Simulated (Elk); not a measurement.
An Elk run on TbZn with settings drawn from a wide range, so not all are converged; totals and levels move with the basis, and no second program has checked them. Computed with Elk 11.2.3 with local patches, DFT, Wu-Cohen GGA, all-electron APW+lo, Dirac cores, scalar-relativistic bands. Elk's input is in atomic units.

Command: `OMP_NUM_THREADS=1 elk`

```
tasks
  0
  110
  115
  15
  10

xctype
  26

rgkmax
  8.5

gmaxvr
  12

lmaxapw
  7

lmaxo
  7

lmaxi
  3

nrmtscf
  2.5

nempty
  6

epspot
  1e-06

epsengy
  1e-05

maxscl
  100

swidth
  0.002

stype
  0

lradstp
  4

mixtype
  3

hmaxvr
  4

reducebf
  0.5

spinpol
  .true.

tforce
  .true.

autolinengy
  .true.

sppath
  './'

avec
  6.82086587293 0.00000000000 0.00000000000
  0.00000000000 6.82086587293 0.00000000000
  0.00000000000 0.00000000000 6.82086587293

atoms
  2
  'Tb.in'
  1
  0.000000000000 0.000000000000 0.000000000000   0.000 0.000 -2.000
  'Zn.in'
  1
  0.500000000000 0.500000000000 0.500000000000   0.000 0.000 0.000

ngridk
  5 5 5

wplot
  120 100 1
  -0.55 0.3
```

Muffin-tin radii in the species files: Zn 2.16, Tb 2.52 bohr.

Structure from Materials Project entry mp-836 (possibly hypothetical), not relaxed further. The listed cell was then made from it by scaling, straining or moving an atom.

**Question.** What does the run give?

**Answer.** It refused before any iteration.
```
Error(init0): requested spin-polarised run with spin-unpolarised
 exchange-correlation functional
```

The Elk run behind this (2 atoms in its input) lasted 0.02 s of wall time on one thread (processor not recorded).
